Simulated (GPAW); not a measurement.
# DyN (Fm-3m) in GPAW: notebook

The runs below take DyN through single point, with PBE.

Everything below comes from runs of GPAW 26.7.0. Logs are shortened: lines on timing, memory, paths and dates and some standing lists are left out, and cuts for length are marked. The log counts tension as positive stress, the text compression.

### Step 1. The crystal as given

It takes space group Fm-3m (No. 225, cubic). Conventional cell: a = 4.905 Å, b = 4.905 Å, c = 4.905 Å, α = 90.00°, β = 90.00°, γ = 90.00°. Around Dy (site symmetry m-3m) lie 6 N at 2.45 Å. N (site symmetry m-3m) has 6 Dy at 2.45 Å as nearest neighbours.

### Step 2. Single point, PBE, collinear spin, ferromagnetic start

File run.py:

```python
from ase.dft.bandgap import bandgap
from ase.io import read, write
from ase.units import Bohr, GPa
from gpaw import GPAW, PW
from gpaw.elf import elf_from_dft_calculation

atoms = read('POSCAR')
atoms.set_initial_magnetic_moments([5.0, 0.0])

calc = GPAW(mode=PW(800),
            xc='PBE',
            kpts={'size': (9, 9, 9), 'gamma': True},
            occupations={'name': 'methfessel-paxton', 'order': 0, 'width': 0.016},
            nbands=26,
            convergence={'density': 1e-05, 'energy': 1e-05},
            maxiter=150,
            txt='gpaw.txt')
atoms.calc = calc
energy = atoms.get_potential_energy()
forces = atoms.get_forces()
stress = atoms.get_stress()
calc.write('gs.gpw')
write('result.traj', atoms)
print(f'Energy: {energy:.6f} eV')
print('Forces (eV/A):')
print(forces.round(4))
print('Stress (GPa):', (stress / GPa).round(3))
print('Moments:', calc.get_magnetic_moments().round(3))
print('Fermi level:', round(calc.get_fermi_level(), 4), 'eV')
print(f'Gap: {bandgap(calc)[0]:.4f} eV, direct: {bandgap(calc, direct=True)[0]:.4f} eV')

# fields on the real-space grid
write('density.cube', atoms, data=calc.get_pseudo_density() * Bohr**3)
write('potential.cube', atoms, data=calc.get_electrostatic_potential())
write('spin.cube', atoms, data=(calc.get_pseudo_density(spin=0) - calc.get_pseudo_density(spin=1)) * Bohr**3)
write('elf.cube', atoms, data=elf_from_dft_calculation(calc).data)
```

File POSCAR:

```
DyN
1.0
    0.0000000000      2.4525000000      2.4525000000
    2.4525000000      0.0000000000      2.4525000000
    2.4525000000      2.4525000000      0.0000000000
Dy N
1 1
Direct
    0.0000000000      0.0000000000      0.0000000000
    0.5000000000      0.5000000000      0.5000000000
```

Potentials or basis: GPAW PAW data sets (gpaw-data 1.2.1), pw.

The run is started by

```bash
OMP_NUM_THREADS=1 python run.py
```

gpaw.txt:

```text
__  _  _
 | _ |_)|_||  |
 |__||  | ||/\| - 26.7.0

Input parameters:
  mode=PW(ecut=800.0),
  convergence={'density': 1e-05, 'energy': 1e-05},
  kpts=MonkhorstPack(size=(9, 9, 9), gamma=True),
  maxiter=150,
  nbands=26,
  occupations=Occupations(name='methfessel-paxton', order=0, width=0.016),
  xc=XC(name='PBE')

Diagonalizing LCAO Hamiltonian
Converting LCAO to pw mode

               N

       Dy

Atoms  # Å, Bohr magnetons
|   | symbol |        x |        y |        z |    initial magnetic moments |
|---|--------|----------|----------|----------|-----------------------------|
| 0 |     Dy | 0.000000 | 0.000000 | 0.000000 | ( 0.0000,  0.0000,  5.0000) |
| 1 |      N | 2.452500 | 2.452500 | 2.452500 | ( 0.0000,  0.0000,  0.0000) |

Unit cell  # Å
| periodic |        x |        y |        z |  lengths |    angles |
|----------|----------|----------|----------|----------|-----------|
|      yes | 0.000000 | 2.452500 | 2.452500 | 3.468359 | 60.000000 |
|      yes | 2.452500 | 0.000000 | 2.452500 | 3.468359 | 60.000000 |
|      yes | 2.452500 | 2.452500 | 0.000000 | 3.468359 | 60.000000 |

Number of symmetries: 48
Symmetry operations  # r_c * U_cc + t_c -> r_c
|    | kind |            matrix            |
|----|------|------------------------------|
|  0 |  σ   |  1, 0, 0,  1, 0,-1,  1,-1, 0 |
|  1 |  C2  |  1, 0, 0,  1,-1, 0,  1, 0,-1 |
|  2 |  E   |  1, 0, 0,  0, 1, 0,  0, 0, 1 |
|  3 |  σ   |  1, 0, 0,  0, 0, 1,  0, 1, 0 |
|  4 |  C4  |  1, 0,-1,  1, 0, 0,  1,-1, 0 |
|  5 |  S6  |  1, 0,-1,  1,-1, 0,  1, 0, 0 |
|  6 |  σ   |  1, 0,-1,  0, 1,-1,  0, 0,-1 |
|  7 |  C3  |  1, 0,-1,  0, 0,-1,  0, 1,-1 |
|  8 |  S6  |  1,-1, 0,  1, 0, 0,  1, 0,-1 |
|  9 |  C4  |  1,-1, 0,  1, 0,-1,  1, 0, 0 |
| 10 |  C3  |  1,-1, 0,  0,-1, 1,  0,-1, 0 |
| 11 |  σ   |  1,-1, 0,  0,-1, 0,  0,-1, 1 |
| 12 |  σ   |  0, 1, 0,  1, 0, 0,  0, 0, 1 |
| 13 |  C4  |  0, 1, 0,  0, 1,-1, -1, 1, 0 |
| 14 |  C3  |  0, 1, 0,  0, 0, 1,  1, 0, 0 |
| 15 |  S6  |  0, 1, 0, -1, 1, 0,  0, 1,-1 |
| 16 |  C2  |  0, 1,-1,  1, 0,-1,  0, 0,-1 |
| 17 |  σ   |  0, 1,-1,  0, 1, 0, -1, 1, 0 |
| 18 |  S4  |  0, 1,-1,  0, 0,-1,  1, 0,-1 |
| 19 |  C4  |  0, 1,-1, -1, 1, 0,  0, 1, 0 |
| 20 |  C3  |  0, 0, 1,  1, 0, 0,  0, 1, 0 |
| 21 |  σ   |  0, 0, 1,  0, 1, 0,  1, 0, 0 |
| 22 |  S6  |  0, 0, 1,  0,-1, 1, -1, 0, 1 |
| 23 |  C4  |  0, 0, 1, -1, 0, 1,  0,-1, 1 |
| 24 |  S4  |  0, 0,-1,  1, 0,-1,  0, 1,-1 |
| 25 |  C3  |  0, 0,-1,  0, 1,-1,  1, 0,-1 |
| 26 |  C2  |  0, 0,-1,  0,-1, 0, -1, 0, 0 |
| 27 |  S6  |  0, 0,-1, -1, 0, 0,  0,-1, 0 |
| 28 |  S4  |  0,-1, 1,  1,-1, 0,  0,-1, 0 |
| 29 |  C4  |  0,-1, 1,  0, 0, 1, -1, 0, 1 |
| 30 |  C2  |  0,-1, 1,  0,-1, 0,  1,-1, 0 |
| 31 |  σ   |  0,-1, 1, -1, 0, 1,  0, 0, 1 |
| 32 |  C3  |  0,-1, 0,  1,-1, 0,  0,-1, 1 |
| 33 |  S6  |  0,-1, 0,  0, 0,-1, -1, 0, 0 |
| 34 |  S4  |  0,-1, 0,  0,-1, 1,  1,-1, 0 |
| 35 |  C2  |  0,-1, 0, -1, 0, 0,  0, 0,-1 |
| 36 |  C2  | -1, 1, 0,  0, 1, 0,  0, 1,-1 |
| 37 |  S6  | -1, 1, 0,  0, 1,-1,  0, 1, 0 |
| 38 |  S4  | -1, 1, 0, -1, 0, 1, -1, 0, 0 |
| 39 |  C3  | -1, 1, 0, -1, 0, 0, -1, 0, 1 |
| 40 |  S6  | -1, 0, 1,  0, 0, 1,  0,-1, 1 |
[... 103 lines left out ...]

    Using partial waves for N as LCAO basis

Reference energy: -332296.175859  # eV

eigensolver:
  PPCG
  Converge bands: occupied
  niter=2

density mixing:
  MSR1-Mixer
  Pratt-step length: 0.05
  Maximum mixing coefficient: 0.75
  Old densities: 10
  SVD Regularization: 0.005
  Good broyden scale: 1.0
  Trust region scale: 1.0
  Backstep threshold: 4.0
  History deletion threshold: 6.0
  Fourier metric: weight=20.0, sigma=0.015

occupation numbers:
  Methfessel-Paxton:
    width: 0.0160  # eV
    order: 0

poisson solver:
  ecut: 6400.0  # eV

xc functional:
  name: PBE with 2 nearest neighbor stencil

convergence criteria:
- Maximum integral of absolute [dens]ity change: 1e-05 electrons / valence electron
- Maximum [total energy] change in last 3 cyles: 1e-05 eV / valence electron
- Maximum integral of absolute [eigenst]ate change: 4e-08 eV^2 / valence electron
maximum number of iterations: 150

SCF iterations
|iter     | |      energy | eigst |  dens |  magmom |
|---------|-|-------------|-------|-------|---------|
|iter:   1| |  -17.860043 | -0.30 |       |  +4.8320|
|iter:   2| |  -17.542347 | -2.58 | -0.90 |  +4.8404|
|iter:   3| |  -16.999722 | -1.44 | -0.95 |  +4.9278|
|iter:   4| |  -17.162238 | -1.67 | -1.22 |  +4.9907|
|iter:   5| |  -16.865579 | -2.04 | -1.16 |  +4.9457|
|iter:   6| |  -16.850940 | -2.79 | -1.48 |  +4.9642|
|iter:   7| |  -16.856632 | -3.43 | -2.05 |  +5.0034|
|iter:   8| |  -16.855066 | -4.28 | -2.26 |  +5.0201|
|iter:   9| |  -16.855235 | -5.47 | -2.98 |  +5.0208|
|iter:  10| |  -16.855292c| -5.80 | -3.07 |  +5.0169|
|iter:  11| |  -16.855282c| -6.29 | -3.45 |  +5.0154|
|iter:  12| |  -16.855289c| -7.90c| -3.94 |  +5.0160|
|iter:  13| |  -16.855285c| -8.12c| -4.29 |  +5.0165|
|iter:  14| |  -16.855287c| -7.96c| -4.94 |  +5.0165|
|iter:  15| |  -16.855287c| -8.02c| -5.17c|  +5.0165|

Converged in 15 steps
Energy contributions relative to reference atoms: (reference = -332296.175859)

Energy contributions:
  Kinetic:         -76.330189
  Coulomb:          66.450555
  Zero:              1.884528
  External:          0.000000
  Xc:               -8.858905
  Entropy:          -0.002554
  Spinorbit:         0.000000
  ----------------------------
  Free energy:     -16.856564
  Extrapolated:    -16.855287

dipole moment: (-26.178660, -26.178660, -26.178660)  # |e|*Ang

Total magnetic moment: (0.000000, 0.000000, 5.016480)

Local magnetic moments
|        x |        y |        z |
|----------|----------|----------|
| 0.000000 | 0.000000 | 4.868500 |  # Dy   0
| 0.000000 | 0.000000 | 0.039378 |  # N    1

Fermi level: 10.588
Eigenvalues  # (at kpt = [0.000, 0.000, 0.000])
| band index |      eig [eV] | occ [0-1] |      eig [eV] | occ [0-1] |
|------------|---------------|-----------|---------------|-----------|
|          0 |       -36.026 |     1.000 |       -33.890 |     1.000 |
|        ... |               |           |               |           |
|          4 |        -3.025 |     1.000 |        -2.824 |     1.000 |
|          5 |         6.331 |     1.000 |         9.220 |     1.000 |
|          6 |         6.331 |     1.000 |         9.220 |     1.000 |
|          7 |         6.331 |     1.000 |         9.220 |     1.000 |
|          8 |         6.993 |     1.000 |        10.340 |     1.000 |
|          9 |         6.993 |     1.000 |        10.746 |     0.000 |
[... 8 lines left out ...]
|         18 |        13.891 |     0.000 |        14.111 |     0.000 |
|         19 |        15.461 |     0.000 |        16.139 |     0.000 |
|        ... |               |           |               |           |
|         25 |        35.348 |     0.000 |        35.634 |     0.000 |

No gap
No difference between direct/indirect transitions

Forces  # eV/Ang
|       x |        y |        z |
|---------|----------|----------|
| 0.00000 |  0.00000 | -0.00000 |  # Dy   0
| 0.00000 | -0.00000 | -0.00000 |  # N    1

Stress tensor  # eV/Ang^3
|        x |         y |         z |
|----------|-----------|-----------|
| 0.017727 |  0.000000 |  0.000000 |
| 0.000000 |  0.017727 | -0.000000 |
| 0.000000 | -0.000000 |  0.017727 |

# Writing to gs.gpw (mode='')
```

stdout:

```text
Energy: -16.855287 eV
Forces (eV/A):
[[ 0.  0. -0.]
 [ 0. -0. -0.]]
Stress (GPa): [ 2.84  2.84  2.84 -0.    0.    0.  ]
Moments: [4.869 0.039]
Fermi level: 10.5877 eV
Gap: 0.0000 eV, direct: 0.0000 eV
```

It took 94 s on 1 thread of Arm Neoverse V1, shared host; peak memory 0.23 GiB.

What came out:

```
Free energy            : -16.8566 eV
Pressure               : -2.8 GPa
Band gap on the k mesh : none (metal or under the smearing width)
Net moment             : 5.02 μB per cell
Site moments           : Dy +4.87; N +0.04 μB
```

Caveat: one-centre terms of the f shell are cut off; the magnetic or orbital state may not be the lowest; spin-orbit coupling is left out, which moves the levels of the heavy elements; without U or exact exchange the f levels are misplaced, which can close gaps and shift moments and volumes.

### Step 3. Single point, PBE, collinear spin, ferromagnetic start

File run.py:

```python
from ase import Atoms
from ase.dft.bandgap import bandgap
from ase.io import write
from ase.units import GPa
from gpaw import GPAW, PW

atoms = Atoms(['Dy', 'N'],
              cell=[[0.0, 2.4525, 2.4525],
                    [2.4525, 0.0, 2.4525],
                    [2.4525, 2.4525, 0.0]],
              scaled_positions=[[0.0, 0.0, 0.0],
                                [0.5, 0.5, 0.5]],
              pbc=True)
atoms.set_initial_magnetic_moments([5.0, 0.0])

calc = GPAW(mode=PW(800),
            xc='PBE',
            kpts={'size': (9, 9, 9), 'gamma': True},
            occupations={'name': 'methfessel-paxton', 'order': 0, 'width': 0.017},
            nbands=26,
            convergence={'density': 1e-05, 'energy': 1e-05},
            maxiter=150,
            txt='gpaw.txt')
atoms.calc = calc
energy = atoms.get_potential_energy()
forces = atoms.get_forces()
stress = atoms.get_stress()
calc.write('gs.gpw')
write('result.traj', atoms)
print(f'Energy: {energy:.6f} eV')
print('Forces (eV/A):')
print(forces.round(4))
print('Stress (GPa):', (stress / GPa).round(3))
print('Moments:', calc.get_magnetic_moments().round(3))
print('Fermi level:', round(calc.get_fermi_level(), 4), 'eV')
print(f'Gap: {bandgap(calc)[0]:.4f} eV, direct: {bandgap(calc, direct=True)[0]:.4f} eV')
```

Potentials or basis: GPAW PAW data sets (gpaw-data 1.2.1), pw.

The run is started by

```bash
OMP_NUM_THREADS=1 python run.py
```

It took 94 s on 1 thread of Arm Neoverse V1, shared host; peak memory 0.23 GiB.

Results (log left out):

```yaml
Free_energy: -16.8567 eV
Pressure: -2.8 GPa
Band_gap_on_the_k_mesh: none (metal or under the smearing width)
Net_moment: 5.02 μB per cell
Site_moments: Dy +4.87; N +0.04 μB
```

Levels at points of the mesh, in eV from the Fermi level:
Spin up:
| k point | band 13 | band 14 | band 15 | band 16 | band 17 | band 18 |
| --- | --- | --- | --- | --- | --- | --- |
| (0.00, 0.00, 0.00) | -0.20 | -0.20 | -0.20 | 2.85 | 2.85 | 2.85 |
Spin down:
```csv
k point,band 6,band 7,band 8,band 9,band 10,band 11,band 12,band 13,band 14,band 15
"(0.00, 0.00, 0.00)",-1.37,-1.37,-1.37,-0.25,0.16,0.16,0.16,1.25,1.25,1.25
```

Caveat: one-centre terms of the f shell are cut off; the magnetic or orbital state may not be the lowest; spin-orbit coupling is left out, which moves the levels of the heavy elements; without U or exact exchange the f levels are misplaced, which can close gaps and shift moments and volumes. The state reached can hang on the start; a lower one may exist.

### Step 4. Single point, PBE, collinear spin, ferromagnetic start

Changes to run.py since step 3:

```diff
@@ -3,4 +3,5 @@
 from ase.io import write
-from ase.units import GPa
+from ase.units import Bohr, GPa
 from gpaw import GPAW, PW
+from gpaw.elf import elf_from_dft_calculation
 
@@ -18,3 +19,3 @@
             kpts={'size': (9, 9, 9), 'gamma': True},
-            occupations={'name': 'methfessel-paxton', 'order': 0, 'width': 0.017},
+            occupations={'name': 'methfessel-paxton', 'order': 0, 'width': 0.018000000000000002},
             nbands=26,
@@ -36 +37,7 @@
 print(f'Gap: {bandgap(calc)[0]:.4f} eV, direct: {bandgap(calc, direct=True)[0]:.4f} eV')
+
+# fields on the real-space grid
+write('density.cube', atoms, data=calc.get_pseudo_density() * Bohr**3)
+write('potential.cube', atoms, data=calc.get_electrostatic_potential())
+write('spin.cube', atoms, data=(calc.get_pseudo_density(spin=0) - calc.get_pseudo_density(spin=1)) * Bohr**3)
+write('elf.cube', atoms, data=elf_from_dft_calculation(calc).data)
```

The run is started by

```bash
OMP_NUM_THREADS=1 python run.py
```

Run time: 95 s. Hardware: 1 thread of Arm Neoverse V1, shared host; peak memory 0.23 GiB.

It converged, with:

| Property | Result |
| --- | --- |
| Free energy | -16.8569 eV |
| Pressure | -2.8 GPa |
| Band gap on the k mesh | none (metal or under the smearing width) |
| Net moment | 5.02 μB per cell |
| Site moments | Dy +4.87; N +0.04 μB |

Levels at points of the mesh, in eV from the Fermi level:
Spin up:
```
           k point  band 11  band 12  band 13  band 14  band 15  band 16  band 17  band 18  band 19  band 20
(0.00, 0.00, 0.00)    -3.59    -3.36    -0.20    -0.20    -0.20     2.85     2.85     2.85     3.30     4.87
```
Spin down:
```tsv
k point	band 8	band 9	band 10	band 11	band 12	band 13
(0.00, 0.00, 0.00)	-1.37	-0.25	0.16	0.16	0.16	1.25
```

Caveat: one-centre terms of the f shell are cut off; the magnetic or orbital state may not be the lowest; spin-orbit coupling is left out, which moves the levels of the heavy elements; without U or exact exchange the f levels are misplaced, which can close gaps and shift moments and volumes.

### Step 5. Overview

```csv
smearing,gap on the mesh (eV),pressure (GPa),moment (μB)
gaussian 0.016 eV,none,-2.8,5.02
gaussian 0.017 eV,none,-2.8,5.02
gaussian 0.018 eV,none,-2.8,5.02
```

Alike in all rows: task single point; level PBE; potentials or basis GPAW PAW data sets (gpaw-data 1.2.1), pw; spin collinear, ferromagnetic start; cell as given; k mesh 9 × 9 × 9; cutoff (eV) 800.

Every run on the cell as given and a fine mesh finds a metal.

Caveats: one-centre terms of the f shell are cut off; the magnetic or orbital state may not be the lowest; spin-orbit coupling is left out, which moves the levels of the heavy elements; without U or exact exchange the f levels are misplaced, which can close gaps and shift moments and volumes.

Absolute energies hang on the potentials; compare differences alone.
